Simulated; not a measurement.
**LaOF**

Computed with an electronic-structure code (plane waves, PAW, 420 eV cutoff): HSE06, scalar-relativistic, no spin polarisation, 6×6×6 k-mesh, Gaussian smearing of 0.05 eV. The datasets are the program's generated set soft_2.

```
CELL_PARAMETERS angstrom
2.02084 1.16673 6.74595
-2.02084 1.16673 6.74595
0.00000 -2.33347 6.74595
ATOMIC_POSITIONS crystal
La 0.24134 0.24134 0.24134
La 0.75866 0.75866 0.75866
O 0.12314 0.12314 0.12314
O 0.87686 0.87686 0.87686
F 0.37100 0.37100 0.37100
F 0.62900 0.62900 0.62900
```

The chain of runs began from a cell as deposited in COD, expanded in volume.

The volume is at zero pressure for this level.

The cell has space group R-3m (read at 0.01 Å). In it the stress is -0.04, -0.04, -0.04, 0.00, 0.00, 0.00 GPa and the largest force component 0.007 eV/Å. Each change below starts from this cell, without further relaxation. Stress is in GPa, positive in compression, in the order xx, yy, zz, yz, xz, xy; energies are counted from the cell above.

**Question.** What happens when atom 5 (F) is moved by 0.05 Å along x?

**Answer.** The energy changes by 5.0 meV per cell, and the force on it along the shift is -0.202 eV/Å (−F/u = 4.03 eV/Å²). Stress: 0.00, -0.02, -0.01, 0.00, 0.18, -0.15.
```tsv
atom	Fx (eV/Å)	Fy	Fz
La1	0.013	0.000	-0.002
La2	0.062	-0.007	0.007
O3	0.081	0.001	-0.004
O4	0.002	0.000	0.008
F5	-0.202	0.008	-0.009
F6	0.044	-0.002	0.000
```

**Question.** A single strain component, atoms carried along, gave the stress 0.02, 0.00, -0.02, -0.01, 0.12, 1.19. Which component, and about how large?

**Answer.** An engineering strain of -2 % in xy; the energy changes by 7.2 meV per cell.

For elements this heavy, spin–orbit coupling would shift levels and gaps; it isn't included here. Pressures of hybrids are less tightly converged.

Cost: 3 timed runs behind this (HSE06 single point; inputs of 6 atoms) needed 4.5 to 12 min of wall time each, on 4 threads of Arm Neoverse V1. Launch command: `dft run input.yaml --threads 4 --pin off --max-ram 8192MiB --backend cpu --events-out ev --progress --plain --runs-dir out`. The hosts were shared, and the program was a development build.
